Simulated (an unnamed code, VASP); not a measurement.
# Cross-check of HfSi53C54 (Hf_Si) between VASP and the unnamed code

Aim: how closely do two programs agree when they are given the same cell, functional and k mesh? Of the first pair: The structure shown is the start of the unnamed-code relaxation below; VASP solves that cell, so the two are compared at the walk's first step.

Calculated with the unnamed code; plane waves, with VASP 6.6.1 beside it; r2SCAN.

**1. The starting structure**

The cell holds 108 atoms: 53 Si, 54 C and 1 Hf. Cell: a = 9.236 Å, b = 9.236 Å, c = 15.108 Å, α = 90.0°, β = 90.0°, γ = 120.0°. It derives from SiC (SiC (P6_3mc)). Nearest the centre at fractional (0.667, 0.667, 0.500): Hf108 at 0.05 Å, C103 at 1.90 Å, C106 at 1.90 Å, C82 at 1.90 Å, C88 at 1.91 Å, Si47 at 3.04 Å, Si50 at 3.04 Å, Si17 at 3.05 Å.

**2. The unnamed code: relaxation, r2SCAN**

The unnamed code runs on its PAW soft_1 files.

The two programs are compared at the cell with which this relaxation starts, whose forces are those of its first step.

input.yaml reads:

```yaml
crystal:
  lattice:
    - [9.23599493, 0.0, 0.0]
    - [-4.61799746, 7.99860624, 0.0]
    - [0.0, 0.0, 15.1078644]
  atoms:
    - { symbol: Si, position: [0.11111111, 0.22222222, 0.8329854] }
    - { symbol: Si, position: [0.22222222, 0.11111111, 0.3329854] }
[... 2 atom lines left out ...]
    - { symbol: Si, position: [0.0, 0.0, 0.49972248] }
[... 2 atom lines left out ...]
    - { symbol: C, position: [0.0, 0.0, 0.37436694] }
    - { symbol: C, position: [0.11111111, 0.22222222, 0.70799668] }
[... 7 atom lines left out ...]
    - { symbol: Si, position: [0.0, 0.33333333, 0.49972248] }
[... 3 atom lines left out ...]
    - { symbol: C, position: [0.11111111, 0.55555556, 0.70799668] }
[... 4 atom lines left out ...]
    - { symbol: Si, position: [0.22222222, 0.77777778, 0.3329854] }
    - { symbol: Si, position: [0.22222222, 0.77777778, 0.66650102] }
[... 1 atom line left out ...]
    - { symbol: Si, position: [0.0, 0.66666667, 0.49972248] }
[... 2 atom lines left out ...]
    - { symbol: C, position: [0.0, 0.66666667, 0.37436694] }
    - { symbol: C, position: [0.11111111, 0.88888889, 0.70799668] }
[... 1 atom line left out ...]
    - { symbol: C, position: [0.22222222, 0.77777778, 0.54152848] }
[... 2 atom lines left out ...]
    - { symbol: Si, position: [0.55555556, 0.11111111, 0.3329854] }
    - { symbol: Si, position: [0.55555556, 0.11111111, 0.66650102] }
[... 1 atom line left out ...]
    - { symbol: Si, position: [0.33333333, 0.0, 0.49972248] }
[... 2 atom lines left out ...]
    - { symbol: C, position: [0.33333333, 0.0, 0.37436694] }
    - { symbol: C, position: [0.44444444, 0.22222222, 0.70799668] }
[... 1 atom line left out ...]
    - { symbol: C, position: [0.55555556, 0.11111111, 0.54152848] }
[... 2 atom lines left out ...]
    - { symbol: Si, position: [0.55555556, 0.44444444, 0.3329854] }
    - { symbol: Si, position: [0.55555556, 0.44444444, 0.66650102] }
[... 3 atom lines left out ...]
    - { symbol: C, position: [0.33333333, 0.33333333, 0.87436694] }
[... 2 atom lines left out ...]
    - { symbol: C, position: [0.55555556, 0.44444444, 0.20799668] }
[... 5 atom lines left out ...]
    - { symbol: Si, position: [0.44444444, 0.88888889, 0.16650102] }
[... 2 atom lines left out ...]
    - { symbol: C, position: [0.33333333, 0.66666667, 0.87436694] }
    - { symbol: C, position: [0.33333333, 0.66666667, 0.37436694] }
[... 1 atom line left out ...]
    - { symbol: C, position: [0.55555556, 0.77777778, 0.20799668] }
[... 3 atom lines left out ...]
    - { symbol: Si, position: [0.88888889, 0.11111111, 0.3329854] }
[... 1 atom line left out ...]
    - { symbol: Si, position: [0.77777778, 0.22222222, 0.16650102] }
[... 2 atom lines left out ...]
    - { symbol: C, position: [0.66666667, 0.0, 0.87436694] }
    - { symbol: C, position: [0.66666667, 0.0, 0.37436694] }
    - { symbol: C, position: [0.77777778, 0.22222222, 0.70799668] }
    - { symbol: C, position: [0.88888889, 0.11111111, 0.20799668] }
[... 2 atom lines left out ...]
    - { symbol: Si, position: [0.77777778, 0.55555556, 0.8329854] }
    - { symbol: Si, position: [0.88888889, 0.44444444, 0.3329854] }
    - { symbol: Si, position: [0.88888889, 0.44444444, 0.66650102] }
    - { symbol: Si, position: [0.77777778, 0.55555556, 0.16650102] }
[... 2 atom lines left out ...]
    - { symbol: C, position: [0.66666667, 0.33333333, 0.87436694] }
[... 2 atom lines left out ...]
    - { symbol: C, position: [0.88888889, 0.44444444, 0.20799668] }
[... 2 atom lines left out ...]
    - { symbol: Si, position: [0.77777778, 0.88888889, 0.8329854] }
    - { symbol: Si, position: [0.88888889, 0.77777778, 0.3329854] }
[... 1 atom line left out ...]
    - { symbol: Si, position: [0.77777778, 0.88888889, 0.16650102] }
[... 2 atom lines left out ...]
    - { symbol: C, position: [0.66666667, 0.66666667, 0.87436694] }
    - { symbol: C, position: [0.66666667, 0.66666667, 0.37436694] }
    - { symbol: C, position: [0.77777778, 0.88888889, 0.70799668] }
    - { symbol: C, position: [0.88888889, 0.77777778, 0.20799668] }
[... 1 atom line left out ...]
    - { symbol: C, position: [0.77777778, 0.88888889, 0.04152848] }
  host:
    repeats: [3, 3, 1]
    atoms:
      - { symbol: Si, position: [0.33333333, 0.66666667, 0.8329854] }
      - { symbol: Si, position: [0.66666667, 0.33333333, 0.3329854] }
      # ... 10 more atoms of the perfect host
basis:
  ecutwfc: 500
  xc_grid: 2
hamiltonian:
  xc: r2scan
  pseudopotentials: { kind: paw, paw: { folder: soft_1 } }
kpoints:
  mp_grid: { grid: [1, 1, 1], shift: [0.25, 0.25, 0.25] }
scf:
  occupations: { method: fixed }
  max_iter: 60
output:
  forces: true
  charged_corrections:
    epsilon: [7.09, 7.09, 7.35]
    static_epsilon: [10.43, 10.43, 10.95]
    defect_position: [0.666667, 0.666667, 0.499722]
relax:
  f_tol: 0.02
  max_steps: 80
  random_displacement: { amplitude: 0.05, seed: 7052 }
checkpoint:
  write: "../q0.relax.run"
  compress: false
  write_wavefunctions: true
  write_every: 100000
```

Started as:

```bash
> dft run input.yaml --threads 4 --pin off --max-ram 15073MiB --backend cpu --events-out ev --progress --plain --runs-dir out
```

Numbers of over 12 decimals in the logs are rounded to 6 here.

What it wrote:

```text
Engine: dft, aarch64-unknown-linux-gnu
Pseudopotentials: kind: paw
Pseudopotential: Si, paw, valence charge 4, recommended cutoff 500 eV (meta_gga), soft_1/Si.paw
Pseudopotential: C, paw, valence charge 4, recommended cutoff 500 eV (meta_gga), soft_1/C.paw
Pseudopotential: Hf, paw, valence charge 26, recommended cutoff 500 eV (meta_gga), soft_1/Hf.paw
Functional definition: r2SCAN
  parameter k0 = 0.174
  parameter k1 = 0.065
  parameter a1 = 4.9479
  exchange = r2scan_x(k0 = k0, k1 = k1, a1 = a1)
  correlation = r2scan_c
Crystal: 108 atoms, lattice volume = 1116.095 Å³
Basis set: ecut = 500 eV, 28399 PW (Γ), exchange–correlation on 144×144×240 points (8 copies of the dense FFT grid, shifted against one another)
Bands: 335, of which v1, the nominal top of the filled ones, is band 227 counted from 1 (226 counted from 0)
Symmetry: 1 space group operations
k-points: 1
Non-local potential: Si, projectors of the file, l = 0: 2, l = 1: 2, l = 2: 1
Non-local potential: C, projectors of the file, l = 0: 2, l = 1: 2, l = 2: 1
Non-local potential: Hf, projectors of the file, l = 0: 3, l = 1: 2, l = 2: 2, l = 3: 3
PAW form: soft (Blöchl's): semilocal exchange-correlation on the pseudo side does not see the compensation charge
PAW frozen core: Si, regenerated for the run's functional (the file was generated under x = pbe(κ = 0.804, μ = 0.219515), c = pbe(β = 0.066725))
PAW frozen core: C, regenerated for the run's functional (the file was generated under x = pbe(κ = 0.804, μ = 0.219515), c = pbe(β = 0.066725))
PAW frozen core: Hf, regenerated for the run's functional (the file was generated under x = pbe(κ = 0.804, μ = 0.219515), c = pbe(β = 0.066725))
PAW one-centre angular grid: Si, 302 points (default); XC on 160 Gauss nodes
PAW one-centre angular grid: C, 302 points (default); XC on 219 of its mesh's 2255 points in the sphere
PAW one-centre angular grid: Hf, 974 points (default); XC on 224 Gauss nodes
Initial density: superposition of atomic densities (chi_scale 0.1, normalization cell, long waves kept (reshape's long-wave potential 0.78 eV rms))
Initial wavefunctions: pseudopotential atomic-orbital guess
Functional: x = r2scan, c = r2scan; τ floored in thin density (d = 2e-4 eV/Å³)
SCF iter   1: F=—  HF=-63295.222897 eV  |F-HF|=—  |Δ(HF+E_count)|=         —  Δρ=1.35e-1  dr2=2.94e2  dr2_τ=2.86e1  ethr=3.10e-3  ⟨swp⟩=4.0  Hψ=1126  notcnv=0  defer=106
preconditioner: auto → Resta (q_TF=auto, 2.348 Å⁻¹)  ε∞=3.9  [insulator: Δε(μ)=0.247 eV  Ē_g=13.861 eV  n_scr=244 (ndim 8)  ℏωp=23.5 eV  f_vac=0.000  ε∞_Penn≈3.9]
SCF iter   2: F=—  HF=-63222.820332 eV  |F-HF|=—  |Δ(HF+E_count)|=    7.24e1  Δρ=5.08e-2  dr2=3.03e1  dr2_τ=3.01e0  ethr=3.10e-3  ⟨swp⟩=4.0  Hψ=702  notcnv=0  defer=105
SCF iter   3: F=—  HF=-63223.553217 eV  |F-HF|=—  |Δ(HF+E_count)|=   7.33e-1  Δρ=2.02e-2  dr2=3.21e0  dr2_τ=2.20e-1  ethr=3.10e-3  ⟨swp⟩=4.0  Hψ=471  notcnv=0  defer=104
SCF iter   4: F=—  HF=-63223.642681 eV  |F-HF|=—  |Δ(HF+E_count)|=   8.95e-2  Δρ=9.72e-3  dr2=7.77e-1  dr2_τ=6.76e-2  ethr=7.08e-4  ⟨swp⟩=5.0  Hψ=627  notcnv=0  defer=105
SCF iter   5: F=—  HF=-63223.521002 eV  |F-HF|=—  |Δ(HF+E_count)|=   1.22e-1  Δρ=1.62e-3  dr2=2.56e-2  dr2_τ=4.71e-3  ethr=1.71e-4  ⟨swp⟩=3.0  Hψ=579  notcnv=0  defer=106
SCF iter   6: F=—  HF=-63223.523251 eV  |F-HF|=—  |Δ(HF+E_count)|=   2.25e-3  Δρ=6.26e-4  dr2=3.10e-3  dr2_τ=3.95e-4  ethr=5.64e-6  ⟨swp⟩=2.0  Hψ=514  notcnv=0  defer=106
SCF iter   7: F=—  HF=-63223.523824 eV  |F-HF|=—  |Δ(HF+E_count)|=   5.73e-4  Δρ=1.89e-4  dr2=3.32e-4  dr2_τ=1.61e-5  ethr=6.83e-7  ⟨swp⟩=2.0  Hψ=461  notcnv=0  defer=106
SCF iter   8: F=—  HF=-63223.523952 eV  |F-HF|=—  |Δ(HF+E_count)|=   1.28e-4  Δρ=3.58e-5  dr2=1.91e-5  dr2_τ=3.26e-6  ethr=7.32e-8  ⟨swp⟩=2.0  Hψ=459  notcnv=0  defer=106
SCF iter   9: F=-63223.523950 eV  HF=-63223.523951 eV  |F-HF|=5.05e-7  |Δ(HF+E_count)|=   1.41e-6  Δρ=9.88e-6  dr2=1.51e-6  dr2_τ=2.95e-7  ethr=2.20e-9  ⟨swp⟩=5.0  Hψ=971  notcnv=0
SCF 1 converged in 9 iterations: F = -63223.523950 eV  dr2 = 1.51e-6
  greatest PAW one-centre occupation: 0.998 electrons in one spin orbital (limit 2), on the Hf atom at site 100 (counted from 0), in its partial waves of l = 0
relax step   1: F+E_penalty+E_count = -63223.52395002 eV  Δ(F+E_penalty+E_count) = +0.000e0 eV  max|allowed force component| = 6.902e0 eV/Å  Δτ_max = 0.0000 Å  (9 SCF iters, dr2 threshold 1.00e-5 eV, accepted)
Initial density: handed on by an earlier stage of this run
Initial wavefunctions: those handed on with the density
iter 1 solved again at ethr=6.92e-4 eV; its pass at ethr=3.10e-3 eV (dr2=3.14e0 eV) is discarded
SCF iter   1: F=—  HF=-63228.436156 eV  |F-HF|=—  |Δ(HF+E_count)|=         —  Δρ=1.28e-2  dr2=3.18e0  dr2_τ=2.14e0  ethr=6.92e-4  ⟨swp⟩=1.0  Hψ=1187  notcnv=0  defer=103
[...]
- { symbol: Si, position: [0.222644, 0.110878, 0.667340] }
    - { symbol: Si, position: [0.111186, 0.222307, 0.166529] }
    - { symbol: Si, position: [0.00345997, 0.00200037, 0.500511] }
    - { symbol: Si, position: [0.000718309, -6.947168629635778e-5, 0.999652] }
    - { symbol: C, position: [0.000923609, -0.000345492, 0.874726] }
    - { symbol: C, position: [-0.000454271, 0.000143045, 0.374431] }
    - { symbol: C, position: [0.111468, 0.222035, 0.708215] }
    - { symbol: C, position: [0.222195, 0.111316, 0.207808] }
    - { symbol: C, position: [0.222349, 0.111296, 0.542225] }
    - { symbol: C, position: [0.111467, 0.222147, 0.041759] }
    - { symbol: Si, position: [0.111729, 0.555153, 0.833120] }
    - { symbol: Si, position: [0.222069, 0.444908, 0.333091] }
    - { symbol: Si, position: [0.222627, 0.444552, 0.666626] }
    - { symbol: Si, position: [0.111212, 0.555657, 0.166547] }
    - { symbol: Si, position: [-3.7281354913487608e-6, 0.333583, 0.499778] }
    - { symbol: Si, position: [0.000545178, 0.333030, 0.999799] }
    - { symbol: C, position: [0.00079696, 0.332758, 0.874618] }
    - { symbol: C, position: [-0.000398294, 0.333948, 0.374536] }
    - { symbol: C, position: [0.111584, 0.555366, 0.708242] }
    - { symbol: C, position: [0.222259, 0.444809, 0.208172] }
    - { symbol: C, position: [0.222774, 0.444881, 0.541524] }
    - { symbol: C, position: [0.111454, 0.555334, 0.041771] }
    - { symbol: Si, position: [0.112645, 0.889023, 0.834203] }
    - { symbol: Si, position: [0.221957, 0.778566, 0.332710] }
    - { symbol: Si, position: [0.222560, 0.778303, 0.667358] }
    - { symbol: Si, position: [0.112140, 0.889460, 0.165320] }
    - { symbol: Si, position: [0.00268892, 0.668141, 0.500420] }
    - { symbol: Si, position: [0.000774344, 0.666330, 0.999677] }
    - { symbol: C, position: [0.00102596, 0.666042, 0.874782] }
    - { symbol: C, position: [-0.000551965, 0.667711, 0.374444] }
    - { symbol: C, position: [0.113366, 0.889749, 0.710322] }
    - { symbol: C, position: [0.222229, 0.778340, 0.207790] }
    - { symbol: C, position: [0.221891, 0.778378, 0.542130] }
    - { symbol: C, position: [0.112011, 0.889060, 0.041045] }
    - { symbol: Si, position: [0.444466, 0.220871, 0.834215] }
    - { symbol: Si, position: [0.554915, 0.111527, 0.332709] }
    - { symbol: Si, position: [0.555210, 0.110980, 0.667353] }
    - { symbol: Si, position: [0.444042, 0.221366, 0.165323] }
    - { symbol: Si, position: [0.333058, 0.000540564, 0.500145] }
    - { symbol: Si, position: [0.333869, -0.000322386, 0.999628] }
    - { symbol: C, position: [0.334082, -0.000550747, 0.875751] }
    - { symbol: C, position: [0.332831, 0.000713691, 0.374606] }
    - { symbol: C, position: [0.443746, 0.220157, 0.710336] }
    - { symbol: C, position: [0.555166, 0.111300, 0.207794] }
    - { symbol: C, position: [0.555238, 0.111730, 0.542123] }
    - { symbol: C, position: [0.444600, 0.221563, 0.041059] }
    - { symbol: Si, position: [0.444843, 0.555068, 0.833379] }
    - { symbol: Si, position: [0.554136, 0.442475, 0.329513] }
[...]
- { symbol: Si, position: [0.778005, 0.555468, 0.165620] }
    - { symbol: Si, position: [0.665459, 0.330881, 0.500422] }
    - { symbol: Si, position: [0.667279, 0.332812, 0.999672] }
[...]
- { symbol: C, position: [0.889113, 0.444494, 0.541608] }
    - { symbol: C, position: [0.778296, 0.555298, 0.041144] }
    - { symbol: Si, position: [0.778470, 0.888667, 0.833359] }
    - { symbol: Si, position: [0.891031, 0.779371, 0.329506] }
    - { symbol: Si, position: [0.892257, 0.778966, 0.668696] }
    - { symbol: Si, position: [0.778037, 0.889260, 0.165610] }
    - { symbol: Hf, position: [0.665038, 0.668320, 0.497762] }
    - { symbol: Si, position: [0.667240, 0.666329, 0.999544] }
    - { symbol: C, position: [0.667510, 0.666030, 0.874550] }
    - { symbol: C, position: [0.666080, 0.667510, 0.360335] }
    - { symbol: C, position: [0.778171, 0.888676, 0.708536] }
    - { symbol: C, position: [0.891040, 0.779214, 0.205548] }
    - { symbol: C, position: [0.908770, 0.787109, 0.546554] }
    - { symbol: C, position: [0.778276, 0.888951, 0.041153] }
```

Run time: 3.9 min. Hardware: 4 threads of Arm Neoverse V1, shared host; peak memory 3.1 GiB.

**3. VASP: single point, r2SCAN, start cell, pair 1**

The same cell, functional and mesh now go to VASP, with its own data sets.

Lines of VASP's logs that name or quote its potential files are left out.

INCAR reads:

```
SYSTEM = HfSi53C54
PREC = Accurate
ENCUT = 580
EDIFF = 1E-06
NELM = 120
ISMEAR = 0
SIGMA = 0.01
LREAL = Auto
ALGO = Normal
METAGGA = R2SCAN
LASPH = .TRUE.
NBANDS = 296
LORBIT = 11
LWAVE = .FALSE.
LCHARG = .FALSE.
ISIF = 2
ISYM = 0
GGA_COMPAT = .FALSE.
EFERMI = MIDGAP
LMIXTAU = .TRUE.
NCORE = 2
```

POSCAR reads:

```
HfSi53C54
1.0
    9.2359949282      0.0000000000      0.0000000000
   -4.6179974641      7.9986062370      0.0000000000
    0.0000000000      0.0000000000     15.1078644027
Si C Hf
53 54 1
Direct
    0.1061623062      0.2218308975      0.8345558753
    0.2274826375      0.1166658256      0.3329970978
[... 2 atom lines left out ...]
    0.9972679491      0.9983518379      0.5026942126
[... 2 atom lines left out ...]
    0.2280329056      0.4490153526      0.3323129508
    0.2223075951      0.4426286149      0.6633929676
[... 7 atom lines left out ...]
    0.0001022205      0.6721123457      0.4994504054
[... 3 atom lines left out ...]
    0.5575084322      0.1082991179      0.6643749727
[... 4 atom lines left out ...]
    0.5538881396      0.4449798996      0.3299075811
    0.5570984307      0.4495843267      0.6682769140
[... 1 atom line left out ...]
    0.3299381493      0.3333828321      0.5022878679
[... 2 atom lines left out ...]
    0.5565089067      0.7729405370      0.3326045208
    0.5543390609      0.7720423805      0.6673459419
[... 1 atom line left out ...]
    0.3276680363      0.6621004764      0.4988094809
[... 2 atom lines left out ...]
    0.8896906958      0.1064560468      0.3340895090
    0.8936811756      0.1114125353      0.6648052122
[... 1 atom line left out ...]
    0.6658644794      0.0000653864      0.5029922693
[... 2 atom lines left out ...]
    0.8889936827      0.4393690470      0.3319256691
    0.8927135072      0.4424000751      0.6654999497
[... 1 atom line left out ...]
    0.6625441060      0.3353206697      0.4999737090
[... 2 atom lines left out ...]
    0.8857851521      0.7794134147      0.3350962032
    0.8850494976      0.7746404581      0.6690044159
[... 3 atom lines left out ...]
    0.9939567776      0.9956049843      0.3744737078
[... 2 atom lines left out ...]
    0.2161151330      0.1090276198      0.5419121976
[... 5 atom lines left out ...]
    0.2220552586      0.4491341233      0.5399695008
[... 2 atom lines left out ...]
    0.0003409116      0.6664989927      0.3710687924
    0.1094561794      0.8882960093      0.7048084836
[... 1 atom line left out ...]
    0.2215539931      0.7825310829      0.5426031623
[... 3 atom lines left out ...]
    0.4506025155      0.2243709650      0.7079815992
[... 1 atom line left out ...]
    0.5547438934      0.1146936070      0.5437246974
[... 2 atom lines left out ...]
    0.3321267851      0.3366691546      0.3765454765
    0.4459465200      0.5511643991      0.7086586638
    0.5610838944      0.4484112474      0.2066381400
    0.5597416708      0.4427941438      0.5424251755
[... 2 atom lines left out ...]
    0.3383000040      0.6664544849      0.3755172703
    0.4422060041      0.8910763687      0.7103337516
    0.5606845370      0.7811644698      0.2098205885
    0.5497045969      0.7745631947      0.5426800759
[... 2 atom lines left out ...]
    0.6640325371      0.9937839170      0.3741705544
[... 2 atom lines left out ...]
    0.8850061123      0.1079021738      0.5440036911
[... 2 atom lines left out ...]
    0.6668437384      0.3360858030      0.3714873824
    0.7776219443      0.5516703622      0.7056453987
[... 1 atom line left out ...]
    0.8931464968      0.4429327929      0.5405699166
[... 2 atom lines left out ...]
    0.6604760222      0.6628728610      0.3741984207
    0.7801527311      0.8861987689      0.7060594877
    0.8881596343      0.7772899197      0.2112827409
    0.8890228273      0.7756193787      0.5445446015
[... 1 atom line left out ...]
    0.6648482306      0.6606224689      0.4993083601
```

KPOINTS reads:

```
Points of the shifted mesh
1
Reciprocal
 0.2500000000  0.2500000000  0.2500000000 1
```

The projector-augmented-wave data sets are Si, C and Hf_pv (PBE family, release 64).

Started as:

```bash
> mpirun -np 8 vasp_std
```

What it wrote:

```text
[banner, memory and clock lines left out]
running    8 mpi-ranks, on    1 nodes
[...]
|                                                                             |
|               ----> ADVICE to this user running VASP <----                  |
|                                                                             |
|     You enforced a specific xc type in the INCAR file but a different       |
|     [... a line on the potential file left out ...]
|     I HOPE YOU KNOW WHAT YOU ARE DOING!                                     |
|                                                                             |

 LDA part: xc-table for (None), standard interpolation
 POSCAR, INCAR and KPOINTS ok, starting setup
[...]
entering main loop
       N       E                     dE             d eps       ncg     rms          rms(c)
DAV:   1     0.126569507778E+04    0.12657E+04   -0.22266E+05   592   0.152E+03
DAV:   2    -0.107390637095E+04   -0.23396E+04   -0.22161E+04   728   0.265E+02
DAV:   3    -0.123899118820E+04   -0.16508E+03   -0.16333E+03   720   0.648E+01
DAV:   4    -0.124275726873E+04   -0.37661E+01   -0.37495E+01   720   0.106E+01
[...]
DAV:  31    -0.107710636891E+04    0.88423E-05   -0.13132E-05   712   0.681E-03    0.179E-02
DAV:  32    -0.107710637146E+04   -0.25556E-05   -0.21548E-06   416   0.317E-03    0.187E-02
DAV:  33    -0.107710637079E+04    0.66924E-06   -0.36849E-06   544   0.363E-03
   1 F= -.10771064E+04 E0= -.10771064E+04  d E =0.000000E+00
```

Parts of OUTCAR (step 3):

```text
  FREE ENERGIE OF THE ION-ELECTRON SYSTEM (eV)
  ---------------------------------------------------
  free  energy   TOTEN  =     -1077.1063707935 eV

  energy  without entropy=    -1077.1063707935  energy(sigma->0) =    -1077.10637079
```

Harder data sets than Hf_pv exist (the GW ones), and pressures, volumes and forces can shift noticeably with them.

(Part 1 of 2 ends here.)

[Lines on the potential files, build, host, timing and source positions are cut from VASP's logs without a mark.]

[Logs are printed without paths, hosts, clocks, repeated set-up lines and the standing remarks that a program may print on its own settings, such as how far it seeks lower states.]

[Hosts, paths, dates, database ids (printed as entryN), source tags and the programs' standing remarks are cut or masked in the printed files.]

[VASP runs that did not converge can be left out without a line of their own.]
